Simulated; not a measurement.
**ZrBrN (database structure): how the settings move a single-point run**

Question: which choices in the input matter for ZrBrN (database structure)?

Method: reference: DFT PBE, plane waves, PAW, scalar-relativistic, no spin polarisation.

## Step 1: The structure to begin with

Symmetry: Pmmn, No. 59, orthorhombic system. Conventional cell: a = 3.565 Å, b = 4.097 Å, c = 8.661 Å, α = 90.00°, β = 90.00°, γ = 90.00°. Zr (site symmetry mm2) is surrounded by 4 N at 2.11 Å and 2 Br at 2.84 Å. Around N (site symmetry mm2) lie 4 Zr at 2.11 Å. Around Br (site symmetry mm2) lie 2 Zr at 2.84 Å.

Coordinates:

```cif
data_structure
_symmetry_space_group_name_H-M 'P 1'
_symmetry_Int_Tables_number 1
_cell_length_a 4.0971
_cell_length_b 3.5646
_cell_length_c 8.6610
_cell_angle_alpha 90.000
_cell_angle_beta 90.000
_cell_angle_gamma 90.000
_cell_volume 126.49
loop_
_atom_site_label
_atom_site_type_symbol
_atom_site_fract_x
_atom_site_fract_y
_atom_site_fract_z
_atom_site_occupancy
Zr1 Zr 0.00000 0.50000 0.09500 1
Zr2 Zr 0.50000 0.00000 0.90500 1
N1 N 0.00000 0.00000 0.96500 1
N2 N 0.50000 0.50000 0.03500 1
Br1 Br 0.00000 0.00000 0.35000 1
Br2 Br 0.50000 0.50000 0.65000 1
```

## Step 2: The reference run

Input file input.yaml:

```yaml
crystal:
  lattice:
    - [4.097099, 0.0, 0.0]
    - [0.0, 3.564556, 0.0]
    - [0.0, 0.0, 8.661045]
  atoms:
    - { symbol: Zr, position: [0.0, 0.5, 0.095] }
    - { symbol: Zr, position: [0.5, 0.0, 0.905] }
    - { symbol: "N", position: [0.0, 0.0, 0.965] }
    - { symbol: "N", position: [0.5, 0.5, 0.035] }
    - { symbol: Br, position: [0.0, 0.0, 0.35] }
    - { symbol: Br, position: [0.5, 0.5, 0.65] }
  symmetry: { tolerance: 0.0003 }
kpoints:
  mp_grid: { grid: [5, 5, 2], shift: [0, 0, 0] }
magnetization:
  spin_polarized: false
scf:
  occupations: { method: fermi_dirac }
hamiltonian:
  pseudopotentials: { kind: paw }
  xc: pbe
basis:
  ecutwfc: 420
output:
  forces: true
  stress: true
  eigenvalues: true
```

Started as:

```
> dft run input.yaml --threads 1 --pin off --max-ram 2560MiB --backend cpu --events-out ev --progress --plain --runs-dir out
```

The program printed, cut to the lines that bear on the results:

```text
Warning: RAYON_NUM_THREADS=1 ignored (pool sized by the plan → 1); use --threads N
[...]
Pseudopotentials: kind: paw
Pseudopotential: Zr, paw, valence charge 12, recommended cutoff 420 eV (normal), Zr.paw
Pseudopotential: N, paw, valence charge 5, recommended cutoff 420 eV (normal), N.paw
Pseudopotential: Br, paw, valence charge 7, recommended cutoff 420 eV (normal), Br.paw
Functional definition: PBE
[...]
Crystal: 6 atoms, lattice volume = 126.489 Å³
Basis set: ecut = 420 eV, 2423 PW (Γ), exchange–correlation on 60×48×120 points (8 copies of the dense FFT grid, shifted against one another)
Bands: 30, of which v1, the nominal top of the filled ones, is band 24 counted from 1 (23 counted from 0)
Symmetry: 8 space group operations
Space group: Pmmn (ITA 59), of the structure as read, at distance tolerance 1.5e-3 Å
k-points: 18 of 50
[...]
SCF iter   1: F=—  HF=-14711.611016 eV  |F-HF|=—  |Δ(HF+E_count)|=         —  Δρ=2.11e-3  dr2=5.31e-3  ethr=1.77e-3  ⟨swp⟩=6.1  Hψ=2501  notcnv=0
[...]
SCF iter   7: F=-14711.612982 eV  HF=-14711.612982 eV  |F-HF|=9.60e-9  |Δ(HF+E_count)|=   1.32e-7  Δρ=1.98e-6  dr2=9.43e-9  ethr=2.08e-10  ⟨swp⟩=6.6  Hψ=2296  notcnv=0
[...]
SCF converged after 7 iterations
Free energy (F): -14711.612982 eV
[...]
E sigma→0 (E₀):  -14711.612950 eV
Entropy (-TS):   -0.000064 eV (-0.011 meV/atom)
Fermi energy:    7.203717 eV
[...]
--- Forces (eV/Å), atoms counted from 1 ---
  atom   1  Zr     0.00000000     0.00000000     2.16452694
  atom   2  Zr     0.00000000     0.00000000    -2.16452694
  atom   3  N      0.00000000     0.00000000    -0.00377511
  atom   4  N      0.00000000     0.00000000     0.00377511
  atom   5  Br     0.00000000     0.00000000    -0.85491156
  atom   6  Br     0.00000000     0.00000000     0.85491156
[...]
--- Stress (GPa, compression-positive) ---
        7.708303       0.000000       0.000000
        0.000000       5.285506       0.000000
        0.000000       0.000000       0.439621
  P = ⅓ Tr σ = 4.4778 GPa (44.778 kbar)
--- Band table (eV; the first three rows and the last of 18) ---
[...]
```

It took 4.8 s on 1 thread of Intel Xeon Platinum 8259CL at 2.50GHz (Skylake/Cascade Lake), shared host; peak memory 0.53 GiB.

## Step 3: Changing settings: spin_polarized true, dispersion d3bj, xc_grid 2

input.yaml: that of step 2 with these lines changed.

```diff
@@ -16,3 +16,3 @@
 magnetization:
-  spin_polarized: false
+  spin_polarized: true
 scf:
@@ -22,4 +22,6 @@
   xc: pbe
+  dispersion: d3bj
 basis:
   ecutwfc: 420
+  xc_grid: 2
 output:
@@ -28 +30,5 @@
   eigenvalues: true
+  write_density: true
+  write_potential: true
+  elf: true
+  volumetric_format: npy
```

Started as:

```
> dft run input.yaml --threads 1 --pin off --max-ram 2560MiB --backend cpu --events-out ev --progress --plain --runs-dir out
```

The program printed, cut to the lines that bear on the results:

```text
Warning: RAYON_NUM_THREADS=1 ignored (pool sized by the plan → 1); use --threads N
band count auto-derived: 32 (N_el = 48.0; filled up to band 24; 30 by the electrons, moments and atoms)
[...]
[... 5 set-up lines as earlier in the session ...]
[...]
Crystal: 6 atoms, lattice volume = 126.489 Å³
Basis set: ecut = 420 eV, 2423 PW (Γ), exchange–correlation on 60×48×120 points (8 copies of the dense FFT grid, shifted against one another)
Bands: 32, of which v1, the nominal top of the filled ones, is band 24 counted from 1 (23 counted from 0)
[... 1 set-up line as earlier in the session ...]
[...]
Spin contamination: 0.0000 ħ² per cell (⟨S²⟩ above its minimum at these occupations)
Per-site moments (μB) at R_I (Å): [(0.0, 0.8696069817987061), (0.0, 0.8696069817987061), (0.0, 0.8696069817987061), (0.0, 0.8696069817987061), (0.0, 1.1706776703296526), (0.0, 1.1706776703296526)]
Free energy (F): -14713.277546 eV
[...]
E sigma→0 (E₀):  -14713.277514 eV
Entropy (-TS):   -0.000064 eV (-0.011 meV/atom)
Fermi energy:    7.203739 eV
[...]
--- Forces (eV/Å), atoms counted from 1 ---
  atom   1  Zr     0.00000000     0.00000000     2.15355419
  atom   2  Zr     0.00000000     0.00000000    -2.15355419
  atom   3  N      0.00000000     0.00000000    -0.00762133
  atom   4  N      0.00000000     0.00000000     0.00762133
  atom   5  Br     0.00000000     0.00000000    -0.88536912
  atom   6  Br     0.00000000     0.00000000     0.88536912
[...]
--- Stress (GPa, compression-positive) ---
        5.326494       0.000000       0.000000
        0.000000       3.059048       0.000000
        0.000000       0.000000      -1.644107
  P = ⅓ Tr σ = 2.2471 GPa (22.471 kbar)
--- Band table (eV; the first three rows and the last of 36) ---
[...]
```

Run time: 15 s. Hardware: 1 thread of Intel Xeon Platinum 8259CL at 2.50GHz (Skylake/Cascade Lake), shared host; peak memory 0.56 GiB.

The energy moves by -277.4 meV/atom, nearly all of it the dispersion term itself (-277.4 meV/atom); that offset belongs to the model and is no gain or loss of stability; the pressure goes from 4.5 to 2.2 GPa.

## Step 4: Changed: hubbard.sites [{species: Zr, l: d, u_eff: 5.0}], hubbard.double_counting fll

input.yaml: that of step 2 with these lines changed.

```diff
@@ -22,2 +22,3 @@
   xc: pbe
+  hubbard: { sites: [{ species: Zr, l: d, u_eff: 5.0 }], double_counting: fll }
 basis:
```

Started as:

```
> dft run input.yaml --threads 1 --pin off --max-ram 2560MiB --backend cpu --events-out ev --progress --plain --runs-dir out
```

The program printed, cut to the lines that bear on the results:

```text
Warning: RAYON_NUM_THREADS=1 ignored (pool sized by the plan → 1); use --threads N
Zr: projections on atomic orbitals take those of the free atom [Ar 3d10] 4s2 4p6 4d2 5s2, of charge +0.00 (hamiltonian.pseudopotentials.projection_atoms); the dataset's partial waves leave at most 4.4e-6 of an orbital's norm unspanned inside its sphere
N: projections on atomic orbitals take those of the free atom [He] 2s2 2p3, of charge +0.00 (hamiltonian.pseudopotentials.projection_atoms); the dataset's partial waves leave at most 9.3e-9 of an orbital's norm unspanned inside its sphere
Br: projections on atomic orbitals take those of the free atom [Ar 3d10] 4s2 4p5, of charge +0.00 (hamiltonian.pseudopotentials.projection_atoms); the dataset's partial waves leave at most 2.8e-6 of an orbital's norm unspanned inside its sphere
[...]
[... 1 set-up line as earlier in the session ...]
[...]
SCF iter  12: F=-14702.691448 eV  HF=-14702.691448 eV  |F-HF|=4.89e-9  |Δ(HF+E_count)|=   6.31e-9  Δρ=2.43e-6  dr2=7.30e-9  ethr=9.78e-11  ⟨swp⟩=2.8  Hψ=1972  notcnv=0
[...]
SCF converged after 12 iterations
Free energy (F): -14702.691448 eV
[...]
E sigma→0 (E₀):  -14702.691448 eV
Entropy (-TS):   -0.000001 eV (-0.000 meV/atom)
Fermi energy:    7.984265 eV
[...]
--- Forces (eV/Å), atoms counted from 1 ---
  atom   1  Zr     0.00000000     0.00000000     2.62056894
  atom   2  Zr     0.00000000     0.00000000    -2.62056894
  atom   3  N      0.00000000     0.00000000    -0.06585981
  atom   4  N      0.00000000     0.00000000     0.06585981
  atom   5  Br     0.00000000     0.00000000    -0.57507535
  atom   6  Br     0.00000000     0.00000000     0.57507535
[...]
--- Stress (GPa, compression-positive) ---
       11.408608       0.000000       0.000000
        0.000000       9.380815       0.000000
        0.000000       0.000000       3.729502
  P = ⅓ Tr σ = 8.1730 GPa (81.730 kbar)
--- Band table (eV; the first three rows and the last of 18) ---
[...]
Occupation matrices written to <dir>
```

Wall time 14 s (1 thread of Intel Xeon Platinum 8259CL at 2.50GHz (Skylake/Cascade Lake), shared host); peak memory 0.56 GiB.

Changing the Hubbard U moves the energy by +1.49 eV/atom, and the pressure goes from 4.5 to 8.2 GPa, the gap on the mesh goes from 1.61 to 2.56 eV and the largest force goes from 2.16 to 2.62 eV/Å. The U term adds an energy of its own, so the shift says nothing about which run is better. U shifts the shell's levels, filled ones down and empty ones up, which widens the gap here. Cost: 12 SCF cycles against 7, 14 s against 4.8 s.

## Step 5: Variant: occupations.method gaussian, occupations.width 0.1, xc r2scan, ecutwfc 51.4 Ry

input.yaml: that of step 2 with these lines changed.

```diff
@@ -18,8 +18,8 @@
 scf:
-  occupations: { method: fermi_dirac }
+  occupations: { method: gaussian, width: 0.1 }
 hamiltonian:
   pseudopotentials: { kind: paw }
-  xc: pbe
+  xc: r2scan
 basis:
-  ecutwfc: 420
+  ecutwfc: "51.4 Ry"
 output:
```

Started as:

```
> dft run input.yaml --threads 1 --pin off --max-ram 2560MiB --backend cpu --events-out ev --progress --plain --runs-dir out
```

The program printed:

```text
Warning: RAYON_NUM_THREADS=1 ignored (pool sized by the plan → 1); use --threads N
Engine: dft, x86_64-unknown-linux-gnu
[... 1 set-up line as earlier in the session ...]
Pseudopotential: Zr, paw, valence charge 12, recommended cutoff 500 eV (meta_gga), Zr.paw
Pseudopotential: N, paw, valence charge 5, recommended cutoff 500 eV (meta_gga), N.paw
Pseudopotential: Br, paw, valence charge 7, recommended cutoff 500 eV (meta_gga), Br.paw
Functional definition: r2SCAN
  parameter k0 = 0.174
  parameter k1 = 0.065
  parameter a1 = 4.9479
  exchange = r2scan_x(k0 = k0, k1 = k1, a1 = a1)
  correlation = r2scan_c
Crystal: 6 atoms, lattice volume = 126.489 Å³
Basis set: ecut = 699.3326265218916 eV, 5307 PW (Γ), exchange–correlation on 144×128×300 points (64 copies of the dense FFT grid, shifted against one another)
Bands: 30, of which v1, the nominal top of the filled ones, is band 24 counted from 1 (23 counted from 0)
[... 2 set-up lines as earlier in the session ...]
k-points: 18 of 50
Non-local potential: Zr, projectors of the file, l = 0: 3, l = 1: 2, l = 2: 2, l = 3: 2
Non-local potential: N, projectors of the file, l = 0: 2, l = 1: 2, l = 2: 1
Non-local potential: Br, projectors of the file, l = 0: 2, l = 1: 2, l = 2: 2
PAW form: soft (Blöchl's): semilocal exchange-correlation on the pseudo side does not see the compensation charge
PAW frozen core: Zr, regenerated for the run's functional (the file was generated under x = pbe(κ = 0.804, μ = 0.2195149727645171), c = pbe(β = 0.06672455060314922))
PAW frozen core: N, regenerated for the run's functional (the file was generated under x = pbe(κ = 0.804, μ = 0.2195149727645171), c = pbe(β = 0.06672455060314922))
PAW frozen core: Br, regenerated for the run's functional (the file was generated under x = pbe(κ = 0.804, μ = 0.2195149727645171), c = pbe(β = 0.06672455060314922))
PAW one-centre angular grid: Zr, 590 points (default); XC on 160 Gauss nodes
PAW one-centre angular grid: N, 302 points (default); XC on 160 Gauss nodes
PAW one-centre angular grid: Br, 302 points (default); XC on 160 Gauss nodes
Initial density: superposition of atomic densities (neutral atoms: chi_scale 0, normalization atom), corrected by the library's trained network
Initial wavefunctions: pseudopotential atomic-orbital guess
Functional: x = r2scan, c = r2scan; τ floored in thin density (d = 2e-4 eV/Å³)
SCF iter   1: F=—  HF=-14756.410956 eV  |F-HF|=—  |Δ(HF+E_count)|=         —  Δρ=8.77e-3  dr2=1.87e-1  dr2_τ=3.06e-1  ethr=1.77e-3  ⟨swp⟩=6.2  Hψ=2390  notcnv=0
preconditioner: auto → Resta (q_TF=auto, 2.321 Å⁻¹)  ε∞=4.7  [insulator: Δε(μ)=2.140 eV  Ē_g=9.706 eV  σ=0.100 eV  W_gap=1.00  n_scr=26 (ndim 8)  ℏωp=18.7 eV  f_vac=0.049  D(μ)=0.00/eV (n_scr^D=0)  ε∞_Penn≈4.7]
SCF iter   2: F=—  HF=-14756.485894 eV  |F-HF|=—  |Δ(HF+E_count)|=   7.49e-2  Δρ=4.11e-3  dr2=2.19e-2  dr2_τ=3.61e-3  ethr=3.91e-4  ⟨swp⟩=2.0  Hψ=1016  notcnv=0  defer=33
SCF iter   3: F=—  HF=-14756.484909 eV  |F-HF|=—  |Δ(HF+E_count)|=   9.84e-4  Δρ=1.39e-3  dr2=1.70e-3  dr2_τ=3.69e-4  ethr=4.57e-5  ⟨swp⟩=3.0  Hψ=1018  notcnv=0  defer=15
automatic band count: iteration 3 solves 29 bands in place of 30: the levels show a gap, and the empty bands left out lie too high to hold charge; the band table lists the bands solved (type scf.n_extra_bands for more)
SCF iter   4: F=—  HF=-14756.485093 eV  |F-HF|=—  |Δ(HF+E_count)|=   1.84e-4  Δρ=4.46e-4  dr2=2.02e-4  dr2_τ=2.85e-5  ethr=3.54e-6  ⟨swp⟩=2.4  Hψ=843  notcnv=0  defer=15
SCF iter   5: F=—  HF=-14756.485133 eV  |F-HF|=—  |Δ(HF+E_count)|=   4.00e-5  Δρ=1.16e-4  dr2=2.02e-5  dr2_τ=1.96e-6  ethr=4.22e-7  ⟨swp⟩=2.4  Hψ=847  notcnv=0  defer=15
SCF iter   6: F=—  HF=-14756.485122 eV  |F-HF|=—  |Δ(HF+E_count)|=   1.10e-5  Δρ=3.17e-5  dr2=1.88e-6  dr2_τ=1.26e-7  ethr=4.21e-8  ⟨swp⟩=2.1  Hψ=812  notcnv=0  defer=15
SCF iter   7: F=-14756.485123 eV  HF=-14756.485123 eV  |F-HF|=4.09e-8  |Δ(HF+E_count)|=   3.48e-7  Δρ=5.66e-6  dr2=6.74e-8  dr2_τ=1.36e-9  ethr=2.08e-10  ⟨swp⟩=8.7  Hψ=2912  notcnv=0
SCF 1 converged in 7 iterations: F = -14756.485123 eV  dr2 = 6.74e-8
SCF converged after 7 iterations
Free energy (F): -14756.485123 eV
Harris-Foulkes:  -14756.485123 eV  (|F-HF|=4.09e-8)
Internal energy: -14756.485123 eV  (E = F + TS)
E sigma→0 (E₀):  -14756.485123 eV
Fermi energy:    7.096352 eV
--- Per-component energies (eV) ---
  E_band       = -398.914059
  E_kinetic    = 1202.699010
  E_local      = -4413.613055  (includes V_loc(G=0)·N_el)
  E_nonlocal   = 383.311261
  E_hartree    = 1714.061999
  E_xc         = -936.693038
  E_vxc        = -826.170017  (∫ρ·V_xc dr)
  E_paw        = -10738.104364  (= ΣΔE_a)
  E_vpaw       = -219.454141  (= ΣTr[D̂ρ^β])
  E_aug_tail   = -0.000002  (compensation charges beyond the density's cutoff)
  E_vtau       = 46.182451  (kinetic-family band-sum trace: ∫τ·v_τ [+ j·A + Jᵃ·Aᵃ] dr)
  E_ewald      = -1967.441933
  E_core_change = -0.705000  (= ΣΔE_core)
  E_smearing   = -0.000000  (= −TS)
  E_closure    = -0.000000  (closes the sum)
  Σ components = -14756.485123   (vs F -14756.485123, Δ=0.00e0)
--- Forces (eV/Å), atoms counted from 1 ---
  atom   1  Zr     0.00000000     0.00000000     2.28013828
  atom   2  Zr     0.00000000     0.00000000    -2.28013828
  atom   3  N      0.00000000     0.00000000     0.06743426
  atom   4  N      0.00000000     0.00000000    -0.06743426
  atom   5  Br     0.00000000     0.00000000    -0.94758524
  atom   6  Br     0.00000000     0.00000000     0.94758524
  max |Σ_I F_I| component: 0.00e0 eV/Å
--- Stress (GPa, compression-positive) ---
        6.668984       0.000000       0.000000
        0.000000       4.392844       0.000000
        0.000000       0.000000      -0.744978
  P = ⅓ Tr σ = 3.4389 GPa (34.389 kbar)
--- Band table (eV; the first three rows and the last of 18) ---
  k-point 0: bands = ["-43.7387", "-43.6012", "-21.3491", "-21.3464", "-21.1455", "-20.9741", "-20.8504", "-20.7993", "-8.5686", "-8.1213", "-7.8397", "-7.7242", "1.7257", "2.4272", "2.5617", "2.5771", "3.8049", "3.8510", "4.8805", "4.9309", "5.2478", "5.4581", "6.0436", "6.0925", "8.1036", "10.2077", "10.3346", "10.6933", "11.2260"]
  k-point 1: bands = ["-43.7387", "-43.6012", "-21.3491", "-21.3463", "-21.1455", "-20.9742", "-20.8504", "-20.7993", "-8.4801", "-8.2413", "-7.9391", "-7.5916", "1.6087", "2.4321", "2.5784", "2.7935", "3.8183", "3.8838", "4.6403", "4.7706", "5.4445", "5.7252", "5.7930", "6.0129", "8.1037", "10.2711", "10.2785", "10.5623", "11.2254"]
  k-point 2: bands = ["-43.7195", "-43.6081", "-21.3753", "-21.2954", "-21.2868", "-20.9400", "-20.8913", "-20.8746", "-8.2768", "-7.9323", "-7.8348", "-7.7186", "2.2834", "2.4341", "2.5824", "2.6281", "3.7808", "4.1697", "4.6336", "4.6425", "4.7735", "5.0365", "5.1754", "5.7382", "9.0583", "10.2318", "10.5096", "10.8039", "10.9739"]
  k-point 17: bands = ["-43.6571", "-43.6439", "-21.6510", "-21.6491", "-21.1255", "-21.0734", "-20.8558", "-20.8457", "-7.6342", "-7.5934", "-6.9552", "-6.9186", "1.4462", "1.5591", "2.9458", "2.9567", "3.2772", "3.4218", "3.7923", "4.2683", "4.3169", "4.6740", "4.9443", "5.0372", "9.4440", "9.7830", "9.9308", "10.2672", "11.4862"]
```

It took 24 s on 1 thread of Intel Xeon Platinum 8259CL at 2.50GHz (Skylake/Cascade Lake), shared host; peak memory 0.95 GiB.

After a change of functional the difference of the totals has no physical meaning; the pressure goes from 4.5 to 3.4 GPa, the gap on the mesh goes from 1.61 to 2.01 eV and the largest force goes from 2.16 to 2.28 eV/Å. The smearing and cutoff changed too. Cost: 24 s against 4.8 s.

## Step 6: A further run, with the input changed

input.yaml: that of step 2 with these lines changed.

```diff
@@ -19,2 +19,3 @@
   occupations: { method: fermi_dirac }
+  max_iter: 80
 hamiltonian:
@@ -23,3 +24,3 @@
 basis:
-  ecutwfc: 420
+  ecutwfc: "30 meV"
 output:
```

Started as:

```
> dft run input.yaml --threads 1 --pin off --max-ram 2560MiB --backend cpu --events-out ev --progress --plain --runs-dir out
```

The program printed:

```text
Error: inconsistent input (basis.ecutwfc, kpoints): the smallest per-k basis holds n_pw = 0 plane waves (k-point 1, counted from 0 among those solved) but the deck needs at least 25 band(s) per channel, and no run solves more bands than the smallest per-k basis has plane waves; raise basis.ecutwfc until the smallest per-k basis, which caps the automatic band count, holds at least 25 plane waves
```

It took 0.13 s on 1 thread of Intel Xeon Platinum 8259CL at 2.50GHz (Skylake/Cascade Lake), shared host; peak memory 0.13 GiB.

## Step 7: What went wrong

The run ended at the input check. The line that matters: «inconsistent input (basis.ecutwfc, kpoints): the smallest per-k basis holds n_pw = 0 plane waves (k-point 1, counted from 0 among those solved) but the deck needs at least 25 band(s) per channel ...»

The suspect setting: basis.ecutwfc is 30 meV. A slip in the unit of the value. At this value the smallest basis holds 0 plane waves, fewer than the 25 bands to be solved.

The cure: set basis.ecutwfc to 420.

## Step 8: Side by side

```
                                                                              run     ending                                        energy change  pressure (GPa)  gap (eV)  force (eV/Å)  cycles    time
                                                                        reference  converged                                                    0             4.5      1.61          2.16       7   4.8 s
                               1: spin_polarized true, dispersion d3bj, xc_grid 2  converged     -277.4 meV/atom (offset of the dispersion model)             2.2      1.61          2.15      15    15 s
  2: hubbard.sites [{species: Zr, l: d, u_eff: 5.0}], hubbard.double_counting fll  converged  +1.49 eV/atom (U changed: no physical gain or loss)             8.2      2.56          2.62      12    14 s
3: occupations.method gaussian, occupations.width 0.1, xc r2scan, ecutwfc 51.4 Ry  converged                                       not comparable             3.4      2.01          2.28       7    24 s
                                                                4: ecutwfc 30 meV    refused                                                    -               -         -             -       -  0.13 s
```

Times don't compare one to one where runs were asked for different outputs or read a saved state (see the inputs); cycles may leave out searches for a lower state.

Residual by cycle in the longest SCF loop of each run; runs are numbered as in the table. The quantity is the density residual dr2, in eV.

```
cycle  reference    run 1   run 2   run 3
    1    0.00531      292    69.7   0.187
    2     7.2e-4     35.7    39.4  0.0219
    4     7.7e-6      3.1    1.54  2.0e-4
    5     3.7e-6     3.16   0.108  2.0e-5
    6     1.9e-7    0.505  0.0575  1.9e-6
    7     9.4e-9    0.331  0.0115  6.7e-8
    9          -   0.0816  1.7e-4       -
   10          -  0.00498  7.7e-7       -
   11          -   1.3e-4  4.7e-8       -
   12          -   1.5e-5  7.3e-9       -
   14          -   1.1e-7       -       -
   15          -   8.1e-9       -       -
```

A changed U is a change of model: its shifts are not errors of convergence. 1 of the 4 altered inputs did not end normally.

Caveats on the reference run: the cell is far from equilibrium (4 GPa, forces up to 2.2 eV/Å), so its values aren't those of the relaxed material.
